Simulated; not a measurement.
# GaAs (Pmm2): further runs

Runs on GaAs. Level: PBEsol. Tasks: single point, equation of state.

Program: an electronic-structure code. These are calculated values, not measurements. Logs are shortened: lines on timing, memory, paths and dates and some standing lists are left out, and cuts for length are marked.

## 1. Starting point

It takes space group Pmm2 (No. 25, orthorhombic). The conventional cell has a = 2.675 Å, b = 5.269 Å, c = 2.822 Å, α = 90.00°, β = 90.00°, γ = 90.00°. Around As (site symmetry mm2) lie 4 As at 2.68 to 2.82 Å and 2 Ga at 2.82 Å. Ga (site symmetry mm2) is surrounded by 4 Ga at 2.68 to 2.82 Å and 2 As at 2.82 Å.

Measurements of this composition are mostly on another form, of space group No. 216.

## 2. Single point, PBEsol, 18.70 Å³/atom (volume scaled by 0.94)

File input.yaml:

```yaml
crystal:
  lattice:
    - [2.6204545547, 0.0, 0.0]
    - [0.0, 5.161907449, 0.0]
    - [0.0, 0.0, 2.7644899574]
  atoms:
    - { symbol: As, position: [0.0, 0.0, 0.000613] }
    - { symbol: Ga, position: [0.0, 0.5, 0.649387] }
hamiltonian:
  xc: pbesol
  pseudopotentials: { kind: paw }
kpoints:
  mp_grid: { grid: [10, 5, 9] }
scf:
  occupations: { method: fermi_dirac, width: 0.05 }
output:
  forces: true
  stress: true
  eigenvalues: true
```

Potentials or basis: built-in PAW.

Run with:

```sh
> dft run input.yaml --threads 2 --pin off --max-ram 5632MiB --backend cpu --events-out ev --progress --plain --runs-dir out
```

Standard output:

```text
Warning: RAYON_NUM_THREADS=2 ignored (pool sized by the plan → 2); use --threads N
Engine: dft, x86_64-unknown-linux-gnu
Pseudopotentials: kind: paw
Pseudopotential: As, paw, valence charge 15, recommended cutoff 420 eV (normal), As.paw
Pseudopotential: Ga, paw, valence charge 13, recommended cutoff 420 eV (normal), Ga.paw
Functional definition: PBEsol
  exchange = pbesol_x
  correlation = pbesol_c
Crystal: 2 atoms, lattice volume = 37.394 Å³
Basis set: ecut = 420 eV, 733 PW (Γ), exchange–correlation on 36×72×40 points (8 copies of the dense FFT grid, shifted against one another)
Bands: 18, of which v1, the nominal top of the filled ones, is band 14 counted from 1 (13 counted from 0)
Symmetry: 4 space group operations
Space group: Pmm2 (ITA 25), of the structure as read, at distance tolerance 3.3e-5 Å
k-points: 90 of 450 (time reversal used)
Non-local potential: As, projectors of the file, l = 0: 2, l = 1: 2, l = 2: 3, l = 3: 1
Non-local potential: Ga, projectors of the file, l = 0: 2, l = 1: 2, l = 2: 3, l = 3: 1
PAW form: soft (Blöchl's): semilocal exchange-correlation on the pseudo side does not see the compensation charge
PAW frozen core: As, regenerated for the run's functional, and the local potential with it (the file was generated under x = pbe(κ = 0.804, μ = 0.2195149727645171), c = pbe(β = 0.06672455060314922))
PAW frozen core: Ga, regenerated for the run's functional, and the local potential with it (the file was generated under x = pbe(κ = 0.804, μ = 0.2195149727645171), c = pbe(β = 0.06672455060314922))
PAW one-centre angular grid: As, 590 points (default); XC on 64 Gauss nodes
PAW one-centre angular grid: Ga, 590 points (default); XC on 64 Gauss nodes
Initial density: superposition of atomic densities (neutral atoms: chi_scale 0, normalization atom), corrected by the library's trained network
Initial wavefunctions: pseudopotential atomic-orbital guess
Functional: x = pbesol(κ = 0.804, μ = 0.12345679012345678), c = pbesol(β = 0.046)
SCF iter   1: F=—  HF=-8556.087408 eV  |F-HF|=—  |Δ(HF+E_count)|=         —  Δρ=2.63e-3  dr2=1.55e-3  ethr=1.77e-3  ⟨swp⟩=5.5  Hψ=7310  notcnv=0
preconditioner: auto → Kerker (q_TF=auto, 2.600 Å⁻¹)  [metal: Δε(μ)=0.039 eV  Ē_g=15.305 eV  σ=0.050 eV  W_gap=0.19  n_scr=12 (ndim 8)  ℏωp=25.8 eV  f_vac=0.000  D(μ)=1.09/eV (n_scr^D=4)]
SCF iter   2: F=—  HF=-8556.086304 eV  |F-HF|=—  |Δ(HF+E_count)|=   1.10e-3  Δρ=1.42e-3  dr2=5.26e-4  ethr=5.55e-6  ⟨swp⟩=2.0  Hψ=3396  notcnv=0
SCF iter   3: F=—  HF=-8556.086210 eV  |F-HF|=—  |Δ(HF+E_count)|=   9.38e-5  Δρ=5.28e-4  dr2=1.03e-4  ethr=1.88e-6  ⟨swp⟩=1.1  Hψ=1613  notcnv=0
SCF iter   4: F=—  HF=-8556.086184 eV  |F-HF|=—  |Δ(HF+E_count)|=   2.69e-5  Δρ=1.04e-4  dr2=4.32e-6  ethr=3.68e-7  ⟨swp⟩=2.5  Hψ=2157  notcnv=0
SCF iter   5: F=—  HF=-8556.086184 eV  |F-HF|=—  |Δ(HF+E_count)|=   5.13e-7  Δρ=9.47e-5  dr2=2.99e-6  ethr=1.54e-8  ⟨swp⟩=2.0  Hψ=2861  notcnv=0
SCF iter   6: F=—  HF=-8556.086182 eV  |F-HF|=—  |Δ(HF+E_count)|=   1.91e-6  Δρ=1.61e-5  dr2=1.31e-7  ethr=1.07e-8  ⟨swp⟩=2.0  Hψ=2802  notcnv=0
SCF iter   7: F=-8556.086182 eV  HF=-8556.086182 eV  |F-HF|=1.36e-8  |Δ(HF+E_count)|=   4.45e-8  Δρ=7.36e-6  dr2=1.26e-8  ethr=3.57e-10  ⟨swp⟩=5.1  Hψ=6528  notcnv=0
SCF 1 converged in 7 iterations: F = -8556.086182 eV  dr2 = 1.26e-8
SCF converged after 7 iterations
Free energy (F): -8556.086182 eV
Harris-Foulkes:  -8556.086182 eV  (|F-HF|=1.36e-8)
Internal energy: -8556.077556 eV  (E = F + TS)
E sigma→0 (E₀):  -8556.081869 eV
Entropy (-TS):   -0.008627 eV (-4.313 meV/atom)
Fermi energy:    11.003004 eV
--- Per-component energies (eV) ---
  E_band       = -243.673207
  E_kinetic    = 218.512752
  E_local      = -3305.859608  (includes V_loc(G=0)·N_el)
  E_nonlocal   = -244.764147
  E_hartree    = 1700.532602
  E_xc         = -148.136433
  E_vxc        = -138.346947  (∫ρ·V_xc dr)
  E_paw        = -3738.993050  (= ΣΔE_a)
  E_vpaw       = -174.284948  (= ΣTr[D̂ρ^β])
  E_aug_tail   = -0.000112  (compensation charges beyond the density's cutoff)
  E_ewald      = -3039.198966
  E_core_change = 1.829407  (= ΣΔE_core)
  E_smearing   = -0.008627  (= −TS)
  E_closure    = 0.000000  (closes the sum)
  Σ components = -8556.086182   (vs F -8556.086182, Δ=0.00e0)
--- Forces (eV/Å), atoms counted from 1 ---
  atom   1  As     0.00000000     0.00000000    -0.04667047
  atom   2  Ga     0.00000000     0.00000000     0.04667470
  max |Σ_I F_I| component: 4.23e-6 eV/Å
--- Stress (GPa, compression-positive) ---
       -1.144964       0.000000       0.000000
        0.000000       1.153609       0.000000
        0.000000       0.000000       1.280775
  P = ⅓ Tr σ = 0.4298 GPa (4.298 kbar)
--- Band table (eV; the first three rows and the last of 90) ---
  k-point 0: bands = ["-25.0238", "-24.9221", "-24.9093", "-24.8936", "-24.8824", "-4.1322", "-4.0334", "-3.7095", "-3.6296", "-3.5680", "-3.1641", "3.1348", "5.1220", "15.0666", "16.9371", "18.3857", "19.0085", "21.3078"]
  k-point 1: bands = ["-25.0185", "-24.9182", "-24.9117", "-24.8965", "-24.8822", "-4.1131", "-3.9929", "-3.7338", "-3.6280", "-3.5814", "-2.9552", "3.3498", "5.3691", "12.7976", "17.1290", "18.1300", "18.4689", "21.6655"]
  k-point 2: bands = ["-25.0066", "-24.9177", "-24.9068", "-24.9038", "-24.8816", "-4.0774", "-3.8927", "-3.7937", "-3.6241", "-3.6153", "-2.3221", "3.9829", "6.0904", "9.6079", "15.2768", "16.6958", "17.6695", "21.9317"]
  k-point 89: bands = ["-24.9734", "-24.9211", "-24.9129", "-24.8779", "-24.8586", "-3.9743", "-3.8546", "-3.8533", "-3.6887", "-3.4270", "3.8311", "7.1812", "8.0399", "9.1625", "10.9798", "11.8907", "14.4994", "15.9631"]
```

Run time: 1.9 s. Hardware: 2 threads of Intel Xeon Platinum 8488C (Sapphire Rapids), shared host; peak memory 0.44 GiB.

Results:

- Free energy: -8556.0862 eV
- Pressure: 0.4 GPa
- Largest force: 0.047 eV/Å
- Band gap on the k mesh: none (metal or under the smearing width)

Caveat: the PAW data sets come from PBE, with cores solved anew for the run's functional, which leaves a small shift of forces and pressure.

## 3. Single point, PBEsol, 19.09 Å³/atom (volume scaled by 0.96)

input.yaml: that of step 2 with these lines changed.

```diff
@@ -2,5 +2,5 @@
   lattice:
-    - [2.6204545547, 0.0, 0.0]
-    - [0.0, 5.161907449, 0.0]
-    - [0.0, 0.0, 2.7644899574]
+    - [2.6389090681, 0.0, 0.0]
+    - [0.0, 5.1982601076, 0.0]
+    - [0.0, 0.0, 2.783958838]
   atoms:
@@ -19 +19,5 @@
   eigenvalues: true
+  write_density: true
+  write_potential: true
+  elf: true
+  volumetric_format: npy
```

Potentials or basis: built-in PAW.

Run with:

```sh
> dft run input.yaml --threads 2 --pin off --max-ram 5632MiB --backend cpu --events-out ev --progress --plain --runs-dir out
```

It took 2.5 s on 2 threads of Intel Xeon Platinum 8488C (Sapphire Rapids), shared host; peak memory 0.44 GiB.

Results (log left out):

```yaml
Free_energy: -8556.0846 eV
Pressure: -1.1 GPa
Largest_force: 0.057 eV/Å
Band_gap_on_the_k_mesh: none (metal or under the smearing width)
```

Caveat: the PAW data sets come from PBE, with cores solved anew for the run's functional, which leaves a small shift of forces and pressure.

## 4. Single point, PBEsol, 19.49 Å³/atom (volume scaled by 0.98)

input.yaml: that of step 3 with these lines changed.

```diff
@@ -2,5 +2,5 @@
   lattice:
-    - [2.6389090681, 0.0, 0.0]
-    - [0.0, 5.1982601076, 0.0]
-    - [0.0, 0.0, 2.783958838]
+    - [2.6571090161, 0.0, 0.0]
+    - [0.0, 5.2341113102, 0.0]
+    - [0.0, 0.0, 2.8031591608]
   atoms:
@@ -19,5 +19 @@
   eigenvalues: true
-  write_density: true
-  write_potential: true
-  elf: true
-  volumetric_format: npy
```

Run with:

```sh
> dft run input.yaml --threads 2 --pin off --max-ram 5632MiB --backend cpu --events-out ev --progress --plain --runs-dir out
```

Run time: 2 s. Hardware: 2 threads of Intel Xeon Platinum 8488C (Sapphire Rapids), shared host; peak memory 0.44 GiB.

It converged, with:

```
Free energy            : -8556.0760 eV
Pressure               : -2.4 GPa
Largest force          : 0.065 eV/Å
Band gap on the k mesh : none (metal or under the smearing width)
```

Caveat: the PAW data sets come from PBE, with cores solved anew for the run's functional, which leaves a small shift of forces and pressure.

## 5. Single point, PBEsol, 19.89 Å³/atom

input.yaml: that of step 4 with these lines changed.

```diff
@@ -2,5 +2,5 @@
   lattice:
-    - [2.6571090161, 0.0, 0.0]
-    - [0.0, 5.2341113102, 0.0]
-    - [0.0, 0.0, 2.8031591608]
+    - [2.675063, 0.0, 0.0]
+    - [0.0, 5.269478, 0.0]
+    - [0.0, 0.0, 2.8221]
   atoms:
@@ -19 +19,5 @@
   eigenvalues: true
+  write_density: true
+  write_potential: true
+  elf: true
+  volumetric_format: npy
```

Run with:

```sh
> dft run input.yaml --threads 2 --pin off --max-ram 5632MiB --backend cpu --events-out ev --progress --plain --runs-dir out
```

Wall time 2.6 s (2 threads of Intel Xeon Platinum 8488C (Sapphire Rapids), shared host); peak memory 0.44 GiB.

Results (log left out):

```yaml
Free_energy: -8556.0612 eV
Pressure: -3.6 GPa
Largest_force: 0.073 eV/Å
Band_gap_on_the_k_mesh: none (metal or under the smearing width)
```

Caveat: the PAW data sets come from PBE, with cores solved anew for the run's functional, which leaves a small shift of forces and pressure.

## 6. Single point, PBEsol, 20.29 Å³/atom (volume scaled by 1.02)

input.yaml: that of step 5 with these lines changed.

```diff
@@ -2,5 +2,5 @@
   lattice:
-    - [2.675063, 0.0, 0.0]
-    - [0.0, 5.269478, 0.0]
-    - [0.0, 0.0, 2.8221]
+    - [2.6927791653, 0.0, 0.0]
+    - [0.0, 5.3043762223, 0.0]
+    - [0.0, 0.0, 2.8407899486]
   atoms:
@@ -19,5 +19 @@
   eigenvalues: true
-  write_density: true
-  write_potential: true
-  elf: true
-  volumetric_format: npy
```

Potentials or basis: built-in PAW.

Run with:

```sh
> dft run input.yaml --threads 2 --pin off --max-ram 5632MiB --backend cpu --events-out ev --progress --plain --runs-dir out
```

Wall time 1.9 s (2 threads of Intel Xeon Platinum 8488C (Sapphire Rapids), shared host); peak memory 0.44 GiB.

The run converged. Its results:

* Free energy: -8556.0408 eV
* Pressure: -4.6 GPa
* Largest force: 0.080 eV/Å
* Band gap on the k mesh: none (metal or under the smearing width)

Caveat: the PAW data sets come from PBE, with cores solved anew for the run's functional, which leaves a small shift of forces and pressure.

## 7. Single point, PBEsol, 20.69 Å³/atom (volume scaled by 1.04)

input.yaml: that of step 6 with these lines changed.

```diff
@@ -2,5 +2,5 @@
   lattice:
-    - [2.6927791653, 0.0, 0.0]
-    - [0.0, 5.3043762223, 0.0]
-    - [0.0, 0.0, 2.8407899486]
+    - [2.7102652343, 0.0, 0.0]
+    - [0.0, 5.3388211889, 0.0]
+    - [0.0, 0.0, 2.8592371535]
   atoms:
```

Run with:

```sh
> dft run input.yaml --threads 2 --pin off --max-ram 5632MiB --backend cpu --events-out ev --progress --plain --runs-dir out
```

It took 2 s on 2 threads of Intel Xeon Platinum 8488C (Sapphire Rapids), shared host; peak memory 0.44 GiB.

Results (log left out):

* Free energy: -8556.0155 eV
* Pressure: -5.6 GPa
* Largest force: 0.086 eV/Å
* Band gap on the k mesh: none (metal or under the smearing width)

Caveat: the PAW data sets come from PBE, with cores solved anew for the run's functional, which leaves a small shift of forces and pressure.

## 8. Single point, PBEsol, 21.08 Å³/atom (volume scaled by 1.06)

input.yaml: that of step 7 with these lines changed.

```diff
@@ -2,5 +2,5 @@
   lattice:
-    - [2.7102652343, 0.0, 0.0]
-    - [0.0, 5.3388211889, 0.0]
-    - [0.0, 0.0, 2.8592371535]
+    - [2.7275285356, 0.0, 0.0]
+    - [0.0, 5.3728273363, 0.0]
+    - [0.0, 0.0, 2.8774493462]
   atoms:
```

Run with:

```sh
> dft run input.yaml --threads 2 --pin off --max-ram 5632MiB --backend cpu --events-out ev --progress --plain --runs-dir out
```

Run time: 2 s. Hardware: 2 threads of Intel Xeon Platinum 8488C (Sapphire Rapids), shared host; peak memory 0.44 GiB.

It converged, with:

| Quantity | Value |
| --- | --- |
| Free energy | -8555.9858 eV |
| Pressure | -6.4 GPa |
| Largest force | 0.092 eV/Å |
| Band gap on the k mesh | none (metal or under the smearing width) |

Caveat: the PAW data sets come from PBE, with cores solved anew for the run's functional, which leaves a small shift of forces and pressure.

## 9. Equation of state, PBEsol

Potentials or basis: built-in PAW.

This step only gathers the single runs of the series.

Results:

```yaml
Equilibrium_volume: 18.81 Å³/atom
Bulk_modulus_at_fixed_shape_and_positions: 72 GPa
Pressure_derivative_of_the_bulk_modulus: 4.4
```

Energy against volume, from the lowest point:
```tsv
volume (Å³/atom)	energy (meV/atom)
18.697	0.00
19.095	0.81
19.493	5.10
19.890	12.50
20.288	22.68
20.686	35.34
21.084	50.20
```

Caveat: the cell was scaled at fixed shape and fractional positions, which overstates the stiffness of a crystal with free parameters, most of all of layers and chains.
